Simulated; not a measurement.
## Pm-3m: 4 crystals compared

All 4 crystals share space group Pm-3m (No. 221) and the same kinds of sites, 2 atoms in the primitive cell. They are database entries and needn't be the stable phases. The set is a selection: crystals with gaps under 0.25 eV or edges off the refined points were left out. Cells are relaxed by PAW under the functional.

Quantity: Kohn-Sham band edges (the gap between refined extrema, the direct gap on the fine mesh). Level: LDA, all-electron LAPW, scalar-relativistic.

```csv
crystal,cell (conventional),fine k mesh,smearing (eV)
TlCl,a = 3.694 Å,10×10×10,none
CsCl,a = 3.969 Å,10×10×10,none
CsAu,a = 4.046 Å,10×10×10,none
KF,a = 3.083 Å,12×12×12,none
```

Problem. Rank them by least direct gap, lowest first.
A. TlCl
B. KF
C. CsAu
D. CsCl

Solution. C (1.11 eV), A (1.57 eV), D (4.99 eV), B (7.21 eV).

All values:

```csv
crystal,gap (eV),least direct gap (eV),ε∞ without local fields (PAW)
TlCl,1.57,1.57,7.08
CsCl,4.99,4.99,3.50
CsAu,0.69,1.11,8.54
KF,7.21,7.21,2.47
```

Limits of these numbers: no spin-orbit coupling on heavy atoms (TlCl, CsCl, CsAu); two errors of opposite sign act on the gap: semilocal levels put it low, and leaving out spin-orbit coupling puts it high by tenths of an eV (TlCl); semilocal gaps are low, and light masses and ε∞ follow the gap (CsCl, CsAu, KF).

Time and hardware: 12 timed runs behind this (inputs of 2 atoms) took 5.2 to 73 s of wall time each (median 29 s), on one thread of various Arm Neoverse and Intel Xeon processors. Launch command: `dft run input.yaml --threads 1 --pin off --max-ram 3072MiB --backend cpu --events-out ev --progress --plain --runs-dir out`. The hosts were shared with other jobs. The program was a development build.
